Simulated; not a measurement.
**How much do the gradients of MgSiH6O6 depend on the method?**

Cell: a Materials Project structure (computed, not necessarily an observed phase), atoms as given.

Space group P2_1 (No. 4); a = 5.1617, b = 5.2026, c = 7.3640 Å, β = 90.08°.

| site | Wyckoff | site symmetry | x | y | z |
| --- | --- | --- | --- | --- | --- |
| Mg | 2a | 1 | 0.2472 | 0.0081 | 0.2512 |
| Si | 2a | 1 | 0.7480 | 0.5078 | 0.2492 |
| H5 | 2a | 1 | 0.5415 | 0.3010 | 0.4896 |
| H7 | 2a | 1 | 0.0354 | 0.2012 | 0.9856 |
| H9 | 2a | 1 | 0.6964 | 0.0447 | 0.7738 |
| H11 | 2a | 1 | 0.2263 | 0.4540 | 0.7313 |
| H13 | 2a | 1 | 0.0658 | 0.3519 | 0.4472 |
| H15 | 2a | 1 | 0.5877 | 0.1919 | 0.0511 |
| O17 | 2a | 1 | 0.6328 | 0.4672 | 0.4793 |
| O19 | 2a | 1 | 0.1331 | 0.0383 | 0.9801 |
| O21 | 2a | 1 | 0.1092 | 0.3109 | 0.6908 |
| O23 | 2a | 1 | 0.5582 | 0.1686 | 0.8116 |
| O25 | 2a | 1 | 0.0510 | 0.3494 | 0.3120 |
| O27 | 2a | 1 | 0.5978 | 0.2059 | 0.1869 |

One atom of each set is listed.

First run. Method: Kohn–Sham DFT, PBE, plane waves and PAW, scalar-relativistic, 420 eV cutoff, Γ-centred 5×5×4 k-points, Fermi–Dirac smearing 0.02 eV.

```
site  V_zz (10²¹ V/m²)     η
  Mg              0.56  0.27
  Si              0.70  0.70
  H5              3.44  0.10
  H7              3.45  0.10
  H9              2.88  0.11
 H11              2.77  0.10
 H13              3.02  0.09
 H15              2.80  0.10
 O17             10.95  0.95
 O19             10.95  0.91
 O21              9.03  0.95
 O23              9.44  0.92
 O25              9.82  0.93
 O27              9.75  0.93
```

Second run. The same atoms and settings, except that the functional is r2SCAN and the cutoff is 500 eV.

(1) What does the second run give?

## Answers

(1) 

| site | V_zz | η | change of V_zz |
| --- | --- | --- | --- |
| Mg | 0.58 | 0.27 | +0.02 |
| Si | 0.71 | 0.69 | +0.01 |
| H5 | 3.36 | 0.11 | -0.08 |
| H7 | 3.37 | 0.10 | -0.08 |
| H9 | 2.79 | 0.12 | -0.09 |
| H11 | 2.68 | 0.10 | -0.09 |
| H13 | 2.93 | 0.10 | -0.09 |
| H15 | 2.71 | 0.11 | -0.09 |
| O17 | 11.38 | 0.91 | +0.43 |
| O19 | 11.36 | 0.88 | +0.41 |
| O21 | 9.41 | 0.93 | +0.38 |
| O23 | 9.88 | 0.90 | +0.44 |
| O25 | 10.22 | 0.90 | +0.40 |
| O27 | 10.15 | 0.90 | +0.40 |

The largest change of V_zz is on O23, from 9.44 to 9.88. In per cent, |V_zz| changes by +4 on Mg, +2 on Si, -3 to -2 on H, +4 to +5 on O (all sites that start above 0.5).

For the second run: At this cell the r2SCAN pressure is -6 GPa, so with r2SCAN the cell would shrink if it were relaxed. The entry's cell may itself be off. The largest force is 0.6 eV/Å, so the atoms aren't at the calculated equilibrium and relaxing them would move these values.

Of two timed runs behind this (inputs of 28 atoms), the shorter needed 74 s of wall time and the longer 2.1 min, on one thread of Arm Neoverse V2. Launch command: `dft run input.yaml --threads 1 --pin off --max-ram 2560MiB --backend cpu --events-out ev --progress --plain --runs-dir out`. The hosts were shared, so the times are rough. The program was a development build.
